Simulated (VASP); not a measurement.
# CeH2 (Fm-3m) in VASP: notebook, part 2 of 2

VASP 6.6.1. The steps go on from the part before.

### 4 Single point, PBE, collinear spin, ferromagnetic start

The input, INCAR:

```
SYSTEM = CeH2
ADDGRID  = .FALSE.      
ALGO     = Normal         ! electronic algorithm
EDIFF    = 1E-6           ! SCF threshold, eV
ENCUT    = 250            ! plane-wave cutoff, eV
GGA      = PE             ! functional
ISIF     = 2              ! what is computed and relaxed
ISMEAR   = 0              ! smearing method
ISPIN    = 2              ! spin polarisation
LASPH    = .TRUE.         ! aspherical terms in the spheres
LCHARG   = .FALSE.        ! write CHGCAR
LMAXMIX  = 6              ! l up to which the mixer works
LORBIT   = 11             ! projections on sites
LREAL    = .FALSE.        ! projectors in reciprocal space
LWAVE    = .FALSE.        ! write WAVECAR
MAGMOM   = 1 0 0          ! initial moments
NBANDS   = 18             ! bands
NELM     = 100            ! most SCF steps
PREC     = Accurate       ! precision mode
SIGMA    = 0.05           ! smearing width, eV
```

The input, KPOINTS:

```
k-points
0
G
  5 5 5
  0 0 0
```

The input, POSCAR:

```
CeH2
1.0
    0.0000000000      2.7950000000      2.7950000000
    2.7950000000      0.0000000000      2.7950000000
    2.7950000000      2.7950000000      0.0000000000
Ce H
1 2
Direct
    0.0000000000      0.0000000000      0.0000000000
    0.7500000000      0.7500000000      0.7500000000
    0.2500000000      0.2500000000      0.2500000000
```

Potentials or basis: VASP PAW PBE potentials, release 64 (Ce, H).

The run is started by

```console
> cat potpaw_PBE.64/Ce/POTCAR potpaw_PBE.64/H/POTCAR > POTCAR
> mpirun -np 1 vasp_std > vasp.out
```

OUTCAR:

```text
SYSTEM = CeH2
   EDIFF = 1E-6
   ENCUT = 250
   GGA = PE
   ISIF = 2
   ISMEAR = 0
   ISPIN = 2
   LASPH = .TRUE.
   LORBIT = 11
   LREAL = .FALSE.
   NELM = 100
   PREC = Accurate

 Found     10 irreducible k-points:

 Following reciprocal coordinates:
            Coordinates               Weight
  0.000000  0.000000  0.000000      1.000000
  0.200000  0.000000  0.000000      8.000000
  0.400000  0.000000  0.000000      8.000000
  0.200000  0.200000  0.000000      6.000000
  0.400000  0.200000  0.000000     24.000000
 -0.400000  0.200000  0.000000     24.000000
   k-points           NKPTS =     10   k-points in BZ     NKDIM =     10   number of bands    NBANDS=     18
   number of dos      NEDOS =    301   number of ions     NIONS =      3
   total plane-waves  NPLWV =   8000
   dimension x,y,z NGX =    20 NGY =   20 NGZ =   20
   dimension x,y,z NGXF=    40 NGYF=   40 NGZF=   40
   ions per type =               1   2
   NGX,Y,Z   is equivalent  to a cutoff of   8.41,  8.41,  8.41 a.u.
   NGXF,Y,Z  is equivalent  to a cutoff of  16.82, 16.82, 16.82 a.u.
 SYSTEM =  CeH2
   PREC   = accura    normal or accurate (medium, high low for compatibility)
   ISTART =      0    job   : 0-new  1-cont  2-samecut
   ICHARG =      2    charge: 1-file 2-atom 10-const
   ISPIN  =      2    spin polarized calculation?
   LNONCOLLINEAR =      F non collinear calculations
   LSORBIT =      F    spin-orbit coupling
   LASPH  =      T    aspherical Exc in radial PAW
   ENCUT  =  250.0 eV  18.37 Ry    4.29 a.u.   5.10  5.10  5.10*2*pi/ulx,y,z
   NELM   =    100;   NELMIN=  2; NELMDL= -5     # of ELM steps
   EDIFF  = 0.1E-05   stopping-criterion for ELM
   LREAL  =      F    real-space projection
   EDIFFG = 0.1E-04   stopping-criterion for IOM
   NSW    =      0    number of steps for IOM
   IBRION =     -1    ionic relax: 0-MD 1-quasi-New 2-CG
   NFREE  =      0    steps in history (QN), initial steepest desc. (CG)
   ISIF   =      2    stress and relaxation
   ISYM   =      2    0-nonsym 1-usesym 2-fastsym
   POTIM  = 0.5000    time-step for ionic-motion
   TEBEG  =    0.0;   TEEND  =   0.0 temperature during run
   PSTRESS=    0.0 pullay stress
   NELECT =      14.0000    total number of electrons
   NUPDOWN=      -1.0000    fix difference up-down
[... 41 lines left out ...]
 Fermi energy:         5.4204409887

 spin component 1

 k-point     1 :       0.0000    0.0000    0.0000
  band No.  band energies     occupation
      1     -29.5183      1.00000
      2     -11.8970      1.00000
      3     -11.8970      1.00000
      4     -11.8970      1.00000
      5      -1.1487      1.00000
      6       2.9287      1.00000
[... 103 lines left out ...]
      5       0.7219      1.00000
      6       2.0920      1.00000
[... 10 lines left out ...]
     17      10.5655      0.00000
     18      11.6167      0.00000

 [... further k-points ...]

 spin component 2

 k-point     1 :       0.0000    0.0000    0.0000
  band No.  band energies     occupation
      1     -29.1237      1.00000
      2     -11.5712      1.00000
      3     -11.5712      1.00000
      4     -11.5712      1.00000
      5      -1.0225      1.00000
      6       2.9770      1.00000
[... 103 lines left out ...]
      5       0.7892      1.00000
      6       2.1589      1.00000
[... 10 lines left out ...]
     17      10.7924      0.00000
     18      11.8542      0.00000

 [... further k-points ...]

------------------------ aborting loop because EDIFF is reached ----------------------------------------

  FORCE on cell =-STRESS in cart. coord.  units (eV):
  Direction    XX          YY          ZZ          XY          YZ          ZX
  --------------------------------------------------------------------------------------
  -------------------------------------------------------------------------------------
  Total       -2.0790548     -2.0790548     -2.0790548     -0.0000000     -0.0000000      0.0000000
  in kB      -76.2783159    -76.2783159    -76.2783159     -0.0000000     -0.0000000      0.0000000
  external PRESSURE =     -76.2783159 kB  Pullay stress =       0.0000000 kB

 VOLUME and BASIS-vectors are now :
 -----------------------------------------------------------------------------
  energy-cutoff  :      250.00
  volume of cell :       43.67
      direct lattice vectors                 reciprocal lattice vectors
     0.000000000  2.795000000  2.795000000    -0.178890877  0.178890877  0.178890877
     2.795000000  0.000000000  2.795000000     0.178890877 -0.178890877  0.178890877
     2.795000000  2.795000000  0.000000000     0.178890877  0.178890877 -0.178890877

 POSITION                                       TOTAL-FORCE (eV/Angst)
 -----------------------------------------------------------------------------------
      0.00000      0.00000      0.00000        -0.000000      0.000000      0.000000
      4.19250      4.19250      4.19250         0.000000      0.000000      0.000000
      1.39750      1.39750      1.39750        -0.000000     -0.000000     -0.000000
 -----------------------------------------------------------------------------------
    total drift:                                0.000000      0.000000      0.000000

  FREE ENERGIE OF THE ION-ELECTRON SYSTEM (eV)
  ---------------------------------------------------
  free  energy   TOTEN  =       -14.1353117373 eV

  energy  without entropy=      -14.1185705486  energy(sigma->0) =      -14.12694114

 total charge

# of ion       s       p       d       f       tot
--------------------------------------------------
    1        1.987   5.759   0.717   1.040   9.503
    2        0.543   0.004   0.000   0.000   0.547
    3        0.543   0.004   0.000   0.000   0.547
--------------------------------------------------
tot          3.072   5.768   0.717   1.040  10.597

 magnetization (x)

# of ion       s       p       d       f       tot
--------------------------------------------------
    1       -0.001   0.003   0.046   0.759   0.807
    2       -0.006   0.001   0.000   0.000  -0.005
    3       -0.006   0.001   0.000   0.000  -0.005
--------------------------------------------------
tot         -0.013   0.004   0.046   0.759   0.797
```

OSZICAR:

```text
N       E                     dE             d eps       ncg     rms          rms(c)
DAV:   1     0.790914202428E+02    0.79091E+02   -0.32398E+03   720   0.462E+02
DAV:   2    -0.720570834742E+01   -0.86297E+02   -0.74379E+02   852   0.124E+02
DAV:   3    -0.148037828937E+02   -0.75981E+01   -0.73848E+01   838   0.481E+01
DAV:   4    -0.149851052948E+02   -0.18132E+00   -0.18008E+00  1148   0.608E+00
DAV:   5    -0.149886832045E+02   -0.35779E-02   -0.35754E-02   942   0.692E-01    0.852E+00
DAV:   6    -0.153485896872E+02   -0.35991E+00   -0.13686E+01   862   0.140E+01    0.144E+01
DAV:   7    -0.141853766964E+02    0.11632E+01   -0.27035E+00   762   0.108E+01    0.365E+00
DAV:   8    -0.141573200890E+02    0.28057E-01   -0.15331E-01   860   0.203E+00    0.241E+00
DAV:   9    -0.141339347107E+02    0.23385E-01   -0.76743E-02   894   0.184E+00    0.754E-01
DAV:  10    -0.141343301188E+02   -0.39541E-03   -0.49736E-03  1012   0.382E-01    0.522E-01
DAV:  11    -0.141351753020E+02   -0.84518E-03   -0.66459E-03   856   0.485E-01    0.207E-01
DAV:  12    -0.141354545958E+02   -0.27929E-03   -0.70261E-04  1000   0.135E-01    0.158E-01
DAV:  13    -0.141352814382E+02    0.17316E-03   -0.75733E-05   950   0.455E-02    0.350E-02
DAV:  14    -0.141353053815E+02   -0.23943E-04   -0.98476E-05   870   0.523E-02    0.133E-02
DAV:  15    -0.141353137689E+02   -0.83874E-05   -0.99540E-06   924   0.271E-02    0.288E-02
DAV:  16    -0.141353108534E+02    0.29155E-05   -0.44303E-06   800   0.128E-02    0.828E-03
DAV:  17    -0.141353117373E+02   -0.88390E-06   -0.39718E-07   412   0.430E-03
   1 F= -.14135312E+02 E0= -.14126941E+02  d E =-.167412E-01  mag=     0.9558
```

stdout:

```text
POSCAR found type information on POSCAR CeH
 POSCAR found :  2 types and       3 ions
 scaLAPACK will be used
 LDA part: xc-table for (Slater+PW92), standard interpolation
 POSCAR, INCAR and KPOINTS ok, starting setup
 FFT: planning ... GRIDC
 FFT: planning ... GRID_SOFT
 FFT: planning ... GRID
 WAVECAR not read
 entering main loop
```

It took 8.2 s on 1 thread of Intel Xeon 6975P-C (Granite Rapids), shared host; peak memory 0.13 GiB.

The run converged, but a check on its numbers failed (symmetry, net force, bounds or a known fault of this set-up), so they aren't taken as properties of the crystal.

Caveat: the k mesh is coarse (spacing up to 0.39 Å⁻¹), so the values aren't converged; the cutoff lies under the usual one of these potentials, so the numbers hold a large basis-set error; the magnetic or orbital state may not be the lowest.
